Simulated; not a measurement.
# KNaLaTaO5: a single-point run

Wanted: field gradients for KNaLaTaO5.

Computed with an electronic-structure code (DFT, PBE, plane-wave PAW, default files, scalar-relativistic, unless a step's input says otherwise).

### 1 The starting structure

Symmetry: P4/nmm, No. 129, tetragonal system. Conventional cell: a = 5.849 Å, b = 5.849 Å, c = 8.360 Å, α = 90.00°, β = 90.00°, γ = 90.00°. K (site symmetry -4m2) has 4 O at 2.94 Å as nearest neighbours. Na (site symmetry 4mm) has 5 O at 2.28 to 2.35 Å as nearest neighbours. La (site symmetry -4m2) has 8 O at 2.54 Å as nearest neighbours. Ta (site symmetry 4mm) has 5 O at 1.86 to 1.98 Å as nearest neighbours. O (site symmetry 4mm) has 1 Ta at 1.86 Å and 1 Na at 2.28 Å as nearest neighbours. O (site symmetry m) has 1 Ta at 1.98 Å and 1 Na at 2.35 Å and 2 La at 2.54 Å as nearest neighbours.

As a file:

```cif
data_structure
_symmetry_space_group_name_H-M 'P4/nmm:1'
_symmetry_Int_Tables_number 129
_cell_length_a 5.8491
_cell_length_b 5.8491
_cell_length_c 8.3603
_cell_angle_alpha 90.000
_cell_angle_beta 90.000
_cell_angle_gamma 90.000
_cell_volume 286.02
loop_
_atom_site_label
_atom_site_type_symbol
_atom_site_symmetry_multiplicity
_atom_site_Wyckoff_symbol
_atom_site_fract_x
_atom_site_fract_y
_atom_site_fract_z
_atom_site_occupancy
K1 K 2 a 0.50000 0.50000 0.00000 1
Na1 Na 2 c 0.50000 0.00000 0.24107 1
La1 La 2 b 0.50000 0.50000 0.50000 1
Ta1 Ta 2 c 0.00000 0.50000 0.25400 1
O1 O 2 c 0.00000 0.50000 0.03193 1
O2 O 8 j 0.77157 0.27157 0.32469 1
```

### 2 Input and run

File input.yaml:

```yaml
crystal:
  lattice:
    - [5.849138, 0.0, 0.0]
    - [0.0, 5.849138, 0.0]
    - [0.0, 0.0, 8.360251]
  atoms:
    - { symbol: K, position: [0.5, 0.5, 0.0] }
    - { symbol: K, position: [0.0, 0.0, 0.0] }
    - { symbol: Na, position: [0.5, 0.0, 0.241067] }
    - { symbol: Na, position: [0.0, 0.5, 0.758933] }
    - { symbol: La, position: [0.5, 0.5, 0.5] }
    - { symbol: La, position: [0.0, 0.0, 0.5] }
    - { symbol: Ta, position: [0.0, 0.5, 0.253997] }
    - { symbol: Ta, position: [0.5, 0.0, 0.746003] }
    - { symbol: O, position: [0.0, 0.5, 0.031928] }
    - { symbol: O, position: [0.771572, 0.271572, 0.324694] }
    - { symbol: O, position: [0.228428, 0.271572, 0.324694] }
    - { symbol: O, position: [0.771572, 0.728428, 0.324694] }
    - { symbol: O, position: [0.228428, 0.728428, 0.324694] }
    - { symbol: O, position: [0.271572, 0.771572, 0.675306] }
    - { symbol: O, position: [0.728428, 0.771572, 0.675306] }
    - { symbol: O, position: [0.271572, 0.228428, 0.675306] }
    - { symbol: O, position: [0.728428, 0.228428, 0.675306] }
    - { symbol: O, position: [0.5, 0.0, 0.968072] }
kpoints:
  mp_grid: { grid: [4, 3, 4] }
scf:
  occupations: { method: fermi_dirac, width: 0.02 }
  max_iter: 75
hamiltonian:
  xc: pbe
  pseudopotentials: { kind: paw }
output:
  forces: true
  stress: true
  populations: true
  efg:
    quadrupole_moments_barn: { K: 0.0603, Na: 0.104, La: 0.206, Ta: 3.17, O: -0.02558 }
    contact_densities: true
```

Launch:

```sh
$ dft run input.yaml --threads 1 --pin off --max-ram 2560MiB --backend cpu --events-out ev --progress --plain --runs-dir out
```

Standard output, cut to the lines that bear on the results:

```text
Warning: crystal.symmetry: narrowed to the stabiliser of the k-point mesh — unitary ops 16 → 8; excluded 8 operations that carry a point of the 4×3×4 mesh (shift [0, 0, 0]) off the mesh (the run samples exactly the mesh kpoints.mp_grid names, as under crystal.symmetry.detect: false, and [...]
Warning: RAYON_NUM_THREADS=1 ignored (pool sized by the plan → 1); use --threads N
La: projections on atomic orbitals take those of the free atom [Kr 4d10] 4f0 5s2 5p6 5d1 6s2, of charge +0.00 (hamiltonian.pseudopotentials.projection_atoms); the dataset's partial waves leave at most 1.9e-5 of an orbital's norm unspanned inside its sphere
La, Ta: output.efg is read without spin–orbit coupling, which moves field gradients at and beside such atoms by some per cent and up to a factor of two; PAW files take it under magnetization.noncollinear and magnetization.spin_orbit
[...]
Pseudopotentials: kind: paw
Pseudopotential: K, paw, valence charge 9, recommended cutoff 420 eV (normal), K.paw
Pseudopotential: Na, paw, valence charge 9, recommended cutoff 420 eV (normal), Na.paw
Pseudopotential: La, paw, valence charge 11, recommended cutoff 420 eV (normal), La.paw
Pseudopotential: Ta, paw, valence charge 13, recommended cutoff 420 eV (normal), Ta.paw
Pseudopotential: O, paw, valence charge 6, recommended cutoff 420 eV (normal), O.paw
Functional definition: PBE
[...]
Crystal: 18 atoms, lattice volume = 286.024 Å³
Basis set: ecut = 420 eV, 5551 PW (Γ), exchange–correlation on 80×80×120 points (8 copies of the dense FFT grid, shifted against one another)
[...]
            electrostatic potential = -9873.672256 V   contact ρ = 2247069.515241 e/Å³
[...]
            electrostatic potential = -9873.672256 V   contact ρ = 2247069.515241 e/Å³
[...]
            electrostatic potential = -14485.747481 V   contact ρ = 8154558.317467 e/Å³
[...]
            electrostatic potential = -14485.747481 V   contact ρ = 8154558.317467 e/Å³
[...]
            electrostatic potential = -624.005662 V   contact ρ = 2157.829338 e/Å³
[...]
            electrostatic potential = -624.468376 V   contact ρ = 2157.477659 e/Å³
[...]
            electrostatic potential = -624.468376 V   contact ρ = 2157.477659 e/Å³
[...]
            electrostatic potential = -624.468376 V   contact ρ = 2157.477659 e/Å³
[...]
            electrostatic potential = -624.468376 V   contact ρ = 2157.477659 e/Å³
[...]
            electrostatic potential = -624.468376 V   contact ρ = 2157.477659 e/Å³
[...]
            electrostatic potential = -624.468376 V   contact ρ = 2157.477659 e/Å³
[...]
            electrostatic potential = -624.468376 V   contact ρ = 2157.477659 e/Å³
[...]
            electrostatic potential = -624.468376 V   contact ρ = 2157.477659 e/Å³
[...]
            electrostatic potential = -624.005662 V   contact ρ = 2157.829338 e/Å³
--- Band table (eV; the first three rows and the last of 18) ---
[...]
--- Löwdin populations: 18 sites ---
  site symbol       q [e]
     0      K      8.1761
     1      K      8.1761
     2     Na      8.2631
     3     Na      8.2631
     4     La     10.0839
     5     La     10.0839
     6     Ta     11.4270
     7     Ta     11.4270
     8      O      6.8408
     9      O      6.7280
    10      O      6.7280
    11      O      6.7280
    12      O      6.7280
    13      O      6.7280
    14      O      6.7280
    15      O      6.7280
    16      O      6.7280
    17      O      6.8408
  spilling = 0.004129 (of n_electrons = 144.000000)
```

It took 40 s on 1 thread of Arm Neoverse V2, shared host; peak memory 0.84 GiB.

### 3 Checking the result

This run ends as converged, with warnings (gradients without spin orbit, symmetry narrowed by mesh). Its log warns: «crystal.symmetry: narrowed to the stabiliser of the k-point mesh — unitary ops 16 → 8; excluded 8 operations that carry a point of the 4×3×4 mesh (shift [0, 0 ...»

Look at the input: kpoints.mp_grid.grid is [4, 3, 4]. The risk: uneven k-mesh. It still converged here, which does not make the setting sound.

The test: set kpoints.mp_grid.grid to [4, 4, 3].

### 4 A check with that setting changed

Other changes include scf.max_iter.

input.yaml, as its differences from that of step 2:

```diff
@@ -25,6 +25,5 @@
 kpoints:
-  mp_grid: { grid: [4, 3, 4] }
+  mp_grid: { grid: [4, 4, 3] }
 scf:
   occupations: { method: fermi_dirac, width: 0.02 }
-  max_iter: 75
 hamiltonian:
```

Launch:

```sh
$ dft run input.yaml --threads 1 --pin off --max-ram 2560MiB --backend cpu --events-out ev --progress --plain --runs-dir out
```

The main lines of its log:

```text
[...]
Basis set: ecut = 420 eV, 5551 PW (Γ), exchange–correlation on 80×80×120 points (8 copies of the dense FFT grid, shifted against one another)
[...]
k-points: 12 of 48
[...]
SCF iter   1: F=—  HF=-44112.351601 eV  |F-HF|=—  |Δ(HF+E_count)|=         —  Δρ=2.62e-3  dr2=1.11e-2  ethr=1.77e-3  ⟨swp⟩=6.7  Hψ=4181  notcnv=0  defer=5
preconditioner: auto → Resta (q_TF=auto, 2.433 Å⁻¹)  ε∞=4.0  [insulator: Δε(μ)=3.732 eV  Ē_g=13.681 eV  σ=0.020 eV  W_gap=1.00  n_scr=66 (ndim 8)  ℏωp=23.6 eV  f_vac=0.077  D(μ)=0.00/eV (n_scr^D=0)  ε∞_Penn≈4.0]
SCF iter   2: F=—  HF=-44112.357692 eV  |F-HF|=—  |Δ(HF+E_count)|=   6.09e-3  Δρ=1.31e-3  dr2=2.27e-3  ethr=7.69e-6  ⟨swp⟩=2.8  Hψ=2172  notcnv=0  defer=93
[...]
SCF iter   7: F=—  HF=-44112.359012 eV  |F-HF|=—  |Δ(HF+E_count)|=   4.35e-7  Δρ=1.28e-5  dr2=4.82e-7  ethr=5.07e-9  ⟨swp⟩=2.2  Hψ=1506  notcnv=0  defer=93
SCF iter   8: F=-44112.359012 eV  HF=-44112.359012 eV  |F-HF|=2.68e-8  |Δ(HF+E_count)|=   5.90e-7  Δρ=3.06e-6  dr2=3.42e-8  ethr=6.94e-11  ⟨swp⟩=11.1  Hψ=5351  notcnv=0
[...]
SCF converged after 8 iterations
Free energy (F): -44112.359012 eV
[...]
E sigma→0 (E₀):  -44112.359012 eV
Fermi energy:    8.539296 eV
[...]
  P = ⅓ Tr σ = -0.6770 GPa (-6.770 kbar)
[...]
```

It took 27 s on 1 thread of Arm Neoverse V2, shared host; peak memory 0.76 GiB.

Site by site (atoms counted from 1):

| site | atoms | first shell | V_zz (10²¹ V/m²) | η | C_Q (MHz) |
| --- | --- | --- | --- | --- | --- |
| K | 1, 2 | 12 O at 2.94–3.42 Å | 1.44 | 0.00 | 2.10 (³⁹K) |
| Na | 3, 4 | 5 O at 2.28–2.35 Å | 0.59 | 0.00 | 1.48 (²³Na) |
| La | 5, 6 | 8 O at 2.54 Å | 1.12 | 0.00 | 5.56 (¹³⁹La) |
| Ta | 7, 8 | 5 O at 1.86–1.98 Å | 20.5 | 0.00 | 1572 (¹⁸¹Ta) |
| O9 | 9, 18 | 1 Ta at 1.86 Å, 1 Na at 2.28 Å, angle 180°; also 4 K at 2.94 Å | 0.028 | 0.00 | -0.018 (¹⁷O) |
| O10 | 10, 11, 12, 13, … | 1 Ta at 1.98 Å, 1 Na at 2.35 Å; also 2 La at 2.54 Å | 1.85 | 0.77 | -1.15 (¹⁷O) |

V_zz is the principal component of the electric field gradient with the largest magnitude, η = (V_xx − V_yy)/V_zz and C_Q = eQV_zz/h. Nuclear quadrupole moments: year-2017 set (Pyykkö).

| run | ending | energy change | pressure (GPa) | gap (eV) | force (eV/Å) | cycles | time |
| --- | --- | --- | --- | --- | --- | --- | --- |
| first try | converged | 0.0 meV/atom | -0.7 | 3.72 | 0.24 | 8 | 40 s |
| second try | converged | 0 | -0.7 | 3.75 | 0.24 | 8 | 27 s |

### 5 Results

```
                           quantity                    value
                          first try  converged, 8 SCF cycles
                 setting under test   mp_grid.grid [4, 3, 4]
                         second try  converged, 8 SCF cycles
energy (zero set by the potentials)           -44112.3590 eV
                           pressure                -0.68 GPa
                    gap on the mesh                  3.75 eV
                      largest force               0.236 eV/Å
               largest V_zz in size   20.5 × 10²¹ V/m² at Ta
```

What this shows: Both runs end at the same energy, though the gap on the mesh goes from 3.72 to 3.75 eV (it depends on the points sampled): the doubtful setting did not spoil the result here. The largest force in the second run is 0.236 eV/Å, so the atoms are not at their relaxed places.

These are semilocal Kohn-Sham gaps, which aren't the measured quantity. Such gaps usually fall short of the measured ones.
